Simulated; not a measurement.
BN: the effect of functional

BN:

```
N B
1.0
     2.50804    0.00000    0.00000
    -1.24671    2.17623    0.00000
    -0.63067   -1.08812    3.02254
N B
1 1
Direct
  0.66851 0.33238 0.98500
  0.97964 0.98350 0.00181
```

The cell comes from a database or a generator and needn't be the stable form of this composition.

Alike in all runs:

| Item | Value |
| --- | --- |
| Program | unnamed code |
| Task | band structure |
| Potentials or basis | all-electron LAPW, scalar-relativistic |
| Basis error allowed | 0.001 eV/atom |
| k mesh | 13 × 13 × 9 |
| Occupations | fermi-dirac, width 0.05 eV |
| Spin | no spin polarisation |

```csv
functional,cutoff,gap on the mesh (eV),pressure (GPa),largest force (eV/Å)
PBE,559 eV (chosen from the basis error),2.84,5.0,2.73
LDA,562 eV (chosen from the basis error),2.64,-3.8,2.71
PBEsol,559 eV (chosen from the basis error),2.71,1.6,2.74
r2SCAN,559 eV (chosen from the basis error),?,?,?
```

Question: What does the run with functional r2SCAN give?

Answer: gap on the mesh 3.29 eV; pressure 0.8 GPa; largest force 2.75 eV/Å.

Caveats: forces of over 1 eV/Å show positions far from the minimum, so gaps and moduli don't describe the material at rest.

A k mesh can miss the band edges.

Wall time of the runs with 2 atoms in the input: PBEsol band structure, 1.7 min; r2SCAN band structure, 1.9 min; LDA band structure, 2 min; PBE band structure, 2.3 min. They ran on one thread of Intel Xeon at 2.7 GHz. Each time covers all that its run computed. The hosts were shared, and the program was a development build.
